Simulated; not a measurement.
# LaAlGe (I4_1md): Ge in place of Al and Al in place of Ge

What happens around Ge in place of Al and Al in place of Ge in LaAlGe (I4_1md)? The defect sits in a supercell of 30 host atoms, whose cell is held.

Method: DFT r²SCAN, scalar-relativistic, plane waves, PAW.

2 further runs of the same task are left out: 1 that didn't finish, 1 set aside as unsound or not needed. Runs told in other sessions of the task aren't counted.

### 1 The structure to begin with

The cell holds 30 atoms (Al10Ge10La10): a = 9.787 Å, b = 9.787 Å, c = 10.118 Å, α = 118.93°, β = 118.93°, γ = 90.00°.

As a file:

```xyz
30
Lattice="-8.7541 4.3771 0.0000 4.3771 8.7541 0.0000 2.1885 -6.5656 -7.3803" Properties=species:S:1:pos:R:3 pbc="T T T"
La    0.0000    0.0000   -3.6956
La   -4.3771    4.3771   -3.6956
La    0.0000    4.3771   -3.6956
La    4.3771    4.3771   -3.6956
La   -4.3771    0.0000   -3.6956
La    0.0000    6.5656   -0.0055
La   -4.3771   10.9426   -0.0055
La   -4.3771    2.1885   -0.0055
La    0.0000    2.1885   -0.0055
La   -4.3771    6.5656   -0.0055
Ge    2.1663    2.1694   -2.4627
Al   -2.1885    6.5656   -2.4680
Al    2.1885    6.5656   -2.4680
Al   -6.5656    2.1885   -2.4680
Al   -2.1885    2.1885   -2.4680
Al   -4.3771   -2.1885   -6.1582
Al    0.0000   -2.1885   -6.1582
Al   -4.3771    2.1885   -6.1582
Al    0.0000    2.1885   -6.1582
Al    4.3771    2.1885   -6.1582
Ge   -2.1885    6.5656   -4.9319
Ge   -2.1885   -2.1885   -4.9319
Ge    2.1885   -2.1885   -4.9319
Ge   -2.1885    2.1885   -4.9319
Ge    2.2316    2.1881   -4.9160
Al   -2.2178    8.8276   -1.3027
Ge    2.1885    8.7541   -1.2417
Ge   -6.5853    4.4003   -1.2528
Ge   -2.1885    4.3771   -1.2417
Ge    2.2021    4.3593   -1.2584
```

The host was relaxed before at r²SCAN: a = 4.377 Å, b = 4.377 Å, c = 14.761 Å, α = 90.00°, β = 90.00°, γ = 90.00° (conventional cell), 23.566 Å³/atom.

Places, in fractions of the supercell: Ge in place of Al at (0.067, 0.467, 0.334); Al in place of Ge at (0.684, 0.784, 0.168). Its neighbours start displaced at random, with a spread of 0.03 Å in each coordinate.

### 2 The perfect crystal in the supercell of 30 atoms

The input, input.yaml:

```yaml
crystal:
  lattice:
    - [-8.7541012582, 4.3770506291, 0.0]
    - [4.3770506291, 8.7541012582, 0.0]
    - [2.1885253145, -6.5655759436, -7.3802956789]
  atoms:
    - { symbol: La, position: [0.2503720636, 0.2503720636, 0.5007441272] }
    - { symbol: La, position: [0.8503720636, 0.4503720636, 0.5007441272] }
    - { symbol: La, position: [0.4503720636, 0.6503720636, 0.5007441272] }
    - { symbol: La, position: [0.0503720636, 0.8503720636, 0.5007441272] }
    - { symbol: La, position: [0.6503720636, 0.0503720636, 0.5007441272] }
    - { symbol: La, position: [0.3003720636, 0.6003720636, 0.0007441272] }
    - { symbol: La, position: [0.9003720636, 0.8003720636, 0.0007441272] }
    - { symbol: La, position: [0.5003720636, 0.0003720636, 0.0007441272] }
    - { symbol: La, position: [0.1003720636, 0.2003720636, 0.0007441272] }
    - { symbol: La, position: [0.7003720636, 0.4003720636, 0.0007441272] }
    - { symbol: Al, position: [0.0672031611, 0.4672031611, 0.3344063223] }
    - { symbol: Al, position: [0.6672031611, 0.6672031611, 0.3344063223] }
    - { symbol: Al, position: [0.2672031611, 0.8672031611, 0.3344063223] }
    - { symbol: Al, position: [0.8672031611, 0.0672031611, 0.3344063223] }
    - { symbol: Al, position: [0.4672031611, 0.2672031611, 0.3344063223] }
    - { symbol: Al, position: [0.7172031611, 0.0172031611, 0.8344063223] }
    - { symbol: Al, position: [0.3172031611, 0.2172031611, 0.8344063223] }
    - { symbol: Al, position: [0.9172031611, 0.4172031611, 0.8344063223] }
    - { symbol: Al, position: [0.5172031611, 0.6172031611, 0.8344063223] }
    - { symbol: Al, position: [0.1172031611, 0.8172031611, 0.8344063223] }
    - { symbol: Ge, position: [0.8341247753, 0.8341247753, 0.6682495506] }
    - { symbol: Ge, position: [0.4341247753, 0.0341247753, 0.6682495506] }
    - { symbol: Ge, position: [0.0341247753, 0.2341247753, 0.6682495506] }
    - { symbol: Ge, position: [0.6341247753, 0.4341247753, 0.6682495506] }
    - { symbol: Ge, position: [0.2341247753, 0.6341247753, 0.6682495506] }
    - { symbol: Ge, position: [0.6841247753, 0.7841247753, 0.1682495506] }
    - { symbol: Ge, position: [0.2841247753, 0.9841247753, 0.1682495506] }
    - { symbol: Ge, position: [0.8841247753, 0.1841247753, 0.1682495506] }
    - { symbol: Ge, position: [0.4841247753, 0.3841247753, 0.1682495506] }
    - { symbol: Ge, position: [0.0841247753, 0.5841247753, 0.1682495506] }
basis:
  ecutwfc: 500
  xc_grid: 3
kpoints:
  mp_grid: { grid: [3, 3, 3], shift: [0.0, 0.0, 0.0] }
hamiltonian:
  xc: r2scan
scf:
  occupations: { method: gaussian, width: 0.05 }
output:
  forces: true
  stress: true
  eigenvalues: true
```

Launch:

```console
$ dft run input.yaml --threads 8 --pin off --max-ram 14336MiB --backend cpu --events-out ev --progress --plain --runs-dir out
```

Log, cut to the lines that bear on the results:

```text
Warning: RAYON_NUM_THREADS=8 ignored (pool sized by the plan → 8); use --threads N
[...]
Pseudopotentials: kind: paw
Pseudopotential: La, paw, valence charge 11, recommended cutoff 500 eV (meta_gga), La.paw
Pseudopotential: Al, paw, valence charge 3, recommended cutoff 500 eV (meta_gga), Al.paw
Pseudopotential: Ge, paw, valence charge 14, recommended cutoff 500 eV (meta_gga), Ge.paw
Functional definition: r2SCAN
[...]
Crystal: 30 atoms, lattice volume = 706.980 Å³
Basis set: ecut = 500 eV, 17987 PW (Γ), exchange–correlation on 216×216×225 points (27 copies of the dense FFT grid, shifted against one another)
Bands: 170, of which v1, the nominal top of the filled ones, is band 140 counted from 1 (139 counted from 0)
Symmetry: 20 space group operations
Space group: I41md (ITA 109), of the structure as read, at distance tolerance 8.9e-5 Å
k-points: 6 of 27 (time reversal used)
[...]
SCF iter   1: F=—  HF=-111103.501392 eV  |F-HF|=—  |Δ(HF+E_count)|=         —  Δρ=7.67e-3  dr2=5.47e-1  dr2_τ=1.07e-1  ethr=1.77e-3  ⟨swp⟩=7.2  Hψ=4346  notcnv=0  defer=2
[...]
SCF iter   9: F=-111104.098097 eV  HF=-111104.098097 eV  |F-HF|=2.79e-9  |Δ(HF+E_count)|=   1.01e-7  Δρ=1.03e-6  dr2=1.41e-8  dr2_τ=1.02e-10  ethr=3.57e-11  ⟨swp⟩=17.3  Hψ=5893  notcnv=0
[...]
SCF converged after 9 iterations
Free energy (F): -111104.098097 eV
[...]
E sigma→0 (E₀):  -111104.094320 eV
Entropy (-TS):   -0.007553 eV (-0.252 meV/atom)
Fermi energy:    10.619309 eV
[...]
--- Forces (eV/Å), atoms counted from 1 ---
  atom   1  La     0.00000000    -0.00000000     0.01402100
  atom   2  La     0.00000000    -0.00000000     0.01402100
  atom   3  La     0.00000000    -0.00000000     0.01402100
  atom   4  La     0.00000000    -0.00000000     0.01402100
  atom   5  La     0.00000000    -0.00000000     0.01402100
  atom   6  La     0.00000000    -0.00000000     0.01402100
  atom   7  La     0.00000000    -0.00000000     0.01402100
  atom   8  La     0.00000000    -0.00000000     0.01402100
[...]
--- Stress (GPa, compression-positive) ---
        0.116989       0.000000      -0.000000
       -0.000000       0.116989       0.000000
       -0.000000       0.000000      -0.178169
  P = ⅓ Tr σ = 0.0186 GPa (0.186 kbar)
--- Band table (eV; the first three rows and the last of 6) ---
[...]
```

Wall time 31 s (8 threads of Arm Neoverse V1, shared host); peak memory 4.9 GiB.

Read off: volume 23.566 Å³/atom, pressure 0.02 GPa, mesh gap 0.03 eV.

### 3 Charge 0, atoms relaxed

input.yaml: that of step 2 with these lines changed.

```diff
@@ -16,3 +16,3 @@
     - { symbol: La, position: [0.7003720636, 0.4003720636, 0.0007441272] }
-    - { symbol: Al, position: [0.0672031611, 0.4672031611, 0.3344063223] }
+    - { symbol: Ge, position: [0.0680078794, 0.4640858738, 0.333692025] }
     - { symbol: Al, position: [0.6672031611, 0.6672031611, 0.3344063223] }
@@ -30,8 +30,8 @@
     - { symbol: Ge, position: [0.6341247753, 0.4341247753, 0.6682495506] }
-    - { symbol: Ge, position: [0.2341247753, 0.6341247753, 0.6682495506] }
-    - { symbol: Ge, position: [0.6841247753, 0.7841247753, 0.1682495506] }
+    - { symbol: Ge, position: [0.2290922135, 0.6349802582, 0.6660964281] }
+    - { symbol: Al, position: [0.694289593, 0.7936351827, 0.1765079092] }
     - { symbol: Ge, position: [0.2841247753, 0.9841247753, 0.1682495506] }
-    - { symbol: Ge, position: [0.8841247753, 0.1841247753, 0.1682495506] }
+    - { symbol: Ge, position: [0.8877382855, 0.186094199, 0.1697445389] }
     - { symbol: Ge, position: [0.4841247753, 0.3841247753, 0.1682495506] }
-    - { symbol: Ge, position: [0.0841247753, 0.5841247753, 0.1682495506] }
+    - { symbol: Ge, position: [0.0832043132, 0.5842525494, 0.1705076308] }
 basis:
@@ -47,3 +47,11 @@
   forces: true
-  stress: true
+  stress: false
   eigenvalues: true
+  write_density: true
+  write_potential: true
+  elf: true
+  volumetric_format: npy
+relax:
+  adjacent_minimum: "off"
+  f_tol: 0.03
+  max_steps: 40
```

Launch:

```console
$ dft run input.yaml --threads 8 --pin off --max-ram 14336MiB --backend cpu --events-out ev --progress --plain --runs-dir out
```

Log, cut to the lines that bear on the results:

```text
Warning: RAYON_NUM_THREADS=8 ignored (pool sized by the plan → 8); use --threads N
[...]
[... 5 set-up lines as earlier in the session ...]
[...]
Crystal: 30 atoms, lattice volume = 706.980 Å³
Basis set: ecut = 500 eV, 17987 PW (Γ), exchange–correlation on 216×216×225 points (27 copies of the dense FFT grid, shifted against one another)
Bands: 170, of which v1, the nominal top of the filled ones, is band 140 counted from 1 (139 counted from 0)
Symmetry: 1 space group operations
Space group: P1 (ITA 1), of the structure as read, at distance tolerance 8.9e-5 Å
k-points: 14 of 27 (time reversal used)
[...]
relax step   4: F+E_penalty+E_count = -111103.13471873 eV  Δ(F+E_penalty+E_count) = -6.911e-4 eV  max|allowed force component| = 2.893e-2 eV/Å  Δτ_max = 0.0266 Å  (7 SCF iters, accepted)
[...]
SCF iter   2: F=-111103.134719 eV  HF=-111103.134719 eV  |F-HF|=3.13e-9  |Δ(HF+E_count)|=   6.01e-9  Δρ=9.69e-7  dr2=1.44e-8  dr2_τ=5.29e-11  ethr=8.94e-12  ⟨swp⟩=8.0  Hψ=14191  notcnv=0
[...]
SCF converged after 2 iterations
Free energy (F): -111103.134719 eV
[...]
E sigma→0 (E₀):  -111103.131951 eV
Entropy (-TS):   -0.005535 eV (-0.184 meV/atom)
Fermi energy:    10.596824 eV
[...]
--- Forces (eV/Å), atoms counted from 1 ---
  atom   1  La     0.00897919    -0.00705744    -0.00432251
  atom   2  La    -0.00499340     0.00020332    -0.00578974
  atom   3  La    -0.00312442     0.00585929    -0.00358586
  atom   4  La    -0.00530677     0.00694462    -0.00536910
  atom   5  La     0.00112832    -0.00472062    -0.00113195
  atom   6  La     0.00140868     0.00171521    -0.00234885
  atom   7  La     0.00303783     0.00186940     0.00481544
  atom   8  La    -0.00072542    -0.00557524    -0.00780902
[...]
```

### 4 The output, continued: Ge_Al+Al_Ge, charge +0, atoms relaxed at the host's cell

The log, continued, cut to the lines that bear on the results:

```text
--- Band table (eV; the first three rows and the last of 14) ---
[...]
--- Relaxed structure (4 steps of the walk, 4 accepted, 0 SCFs on fresh bases) ---
  F+E_penalty+E_count = -111103.13471873 eV   max|allowed force component| = 2.893e-2 eV/Å
  atoms:
    - { symbol: La, position: [0.24896679833624194, 0.25149452281817186, 0.4970850586893357] }
    - { symbol: La, position: [0.8528761378198034, 0.45150062038794503, 0.499141546197833] }
    - { symbol: La, position: [0.4447590594405927, 0.6470835087665786, 0.4976401220113313] }
    - { symbol: La, position: [0.05070149755598552, 0.8480850253653176, 0.5003836426098621] }
    - { symbol: La, position: [0.6525008639567546, 0.05241232594810674, 0.5045956942802345] }
    - { symbol: La, position: [0.2981999396656877, 0.5996901182099605, -0.00027251955407508566] }
[...]
    - { symbol: Al, position: [0.11644580529171727, 0.8180651596556756, 0.8351464317208022] }
    - { symbol: Ge, position: [0.835302384274365, 0.8346861746795508, 0.6699042774024683] }
    - { symbol: Ge, position: [0.4340730829416518, 0.03518780276253841, 0.6689965859462347] }
    - { symbol: Ge, position: [0.03715924933040632, 0.23704002696388043, 0.6712727612276398] }
    - { symbol: Ge, position: [0.6325699383041061, 0.4333036426757536, 0.6657018748942024] }
    - { symbol: Ge, position: [0.23546730506618385, 0.6347163627305735, 0.6706296085712119] }
    - { symbol: Al, position: [0.6836884878913181, 0.7830603997209944, 0.16921810951866673] }
    - { symbol: Ge, position: [0.2876065539248007, 0.9863947207145891, 0.16970805204631312] }
    - { symbol: Ge, position: [0.8808005777514021, 0.17683936906725023, 0.166930520629835] }
    - { symbol: Ge, position: [0.4852213937312635, 0.3854220646756836, 0.17102232784733817] }
    - { symbol: Ge, position: [0.08437747479145413, 0.5913729132415431, 0.16656332473028448] }
```

It took 7.1 min on 8 threads of Arm Neoverse V1, shared host; peak memory 7 GiB.

Relaxation path:

```csv
step,energy from step 1 (eV/cell),largest force component (eV/Å)
1,0.0000,0.8589
2,-0.1284,0.2432
3,-0.1746,0.0326
4,-0.1753,0.0289
```

Step 1 is the start.

The atom that moved most is Al15, by 0.12 Å.

It ends with free energy -111103.135 eV, no gap on the mesh.

Density in a lattice plane of the grid's cell (edges 9.79 and 10.12 Å, at 0.251 of the third edge), which holds La and Al and Ge.

Ten even steps from '0' (0.06 e/Å³) to '9' (26.72 e/Å³):
```
000000000000000000000000
000000000000000000000000
000000000000000000000000
000000000000000000000000
000000000000000000000000
193000000000000000000000
460000000000000000000000
000000000000000000000000
000000000000000000000000
000000000000000000000000
000000000000000000000000
000000000000000000000000
000000000000000000000000
000000000000000000000000
000000000000000000000000
000000000000000000000000
000000000000000000000000
000000000000000000000000
000000000000000000000000
000000000000000000000000
```
Columns run along the first of these edges and rows up along the second, over one cell in 24 and 20 even steps from the bottom left corner. Atoms in the plane (fractional): La at (0.25, 0.50), Al at (0.48, 0.33), Ge at (0.04, 0.67).

ELF in the same plane.

Ten even steps from ' ' (0.01) to '@' (0.84):
```
##@@@@@@==..--**##%%##**==..  ::==--....--==..::
--==--....--++::    --++--..::====--..--++++::..
..::--==**##==    ..++**--....::::..::++####++::
****++**%%@@++..::####++--..      ..==**%%%%****
++--::==##@@##**####**==--....  ..::==++######%%
..    ==####++==--::::::::::::::::::::--++**##++
    ::++**::..::::..    ::--==--::....::--****--
--==++++..==%%@@@@**....==**++--........--++++==
####++..**@@##**@@%%..::++**++--::..  ..--++**##
**==..==@@++  ==@@++..==**##**==--::..::::==++**
--....%%@@++**@@**..::++########**==::::::::--==
--....##@@@@@@++..--++--::--##%%##--::....::--==
**--..::----....++**::    ..%%%%++::....::==****
++++--..    ::++##**  ..  **%%**::....::++**++++
++**==..  ..--**##++::--##%%**--....--****==--==
++==::    ....--++**##%%%%##++::..--**##++::::==
==..::++####--..--**********++::::++##**==--==++
  ==@@@@@@@@++..--++++++****==::::==****++++++--
==@@%%==%%@@--..++****####**--......::--====::  
%%@@**##@@++..==##%%%%%%**--..  ........::--....
```
Columns run along the first of these edges and rows up along the second, over one cell in 24 and 20 even steps from the bottom left corner. Atoms in the plane (fractional): La at (0.25, 0.50), Al at (0.48, 0.33), Ge at (0.04, 0.67).

Both are smooth fields of the valence electrons: close to the nuclei they are not physical.

Maxima of ELF outside the ion cores: 0.87 on the Al–Al line, 1.2 Å from Al; 0.82 beside Al, off the lines to its neighbours, 1.3 Å from Al; 0.81 on the Al–Ge line, 1.1 Å from Al.

### 5 The neighbours

| state | neighbours of the first change (round the atom where it ends) | largest move from the ideal sites (Å) | cell moment (μB) | gap on the mesh (eV) |
| --- | --- | --- | --- | --- |
| ideal sites | 1 Ge at 2.46, 2 Ge at 2.51 Å |  | 0.00 |  |
| charge 0 | 1 Ge at 2.48, 1 Ge at 2.57, 1 Ge at 2.58 Å | 0.12 | 0.00 | none |

### 6 Results

| quantity | value |
| --- | --- |
| formation energy, neutral | 0.96 eV |
| largest move, neutral | 0.12 Å |

The composition is kept, so no chemical potentials enter: the neutral defect costs 0.96 eV. In the neutral cell the 3 nearest neighbours move out by 0.05 Å on average. A cell of 30 atoms is small: the defect feels its images, and no test of size was made. Spin–orbit coupling is left out.
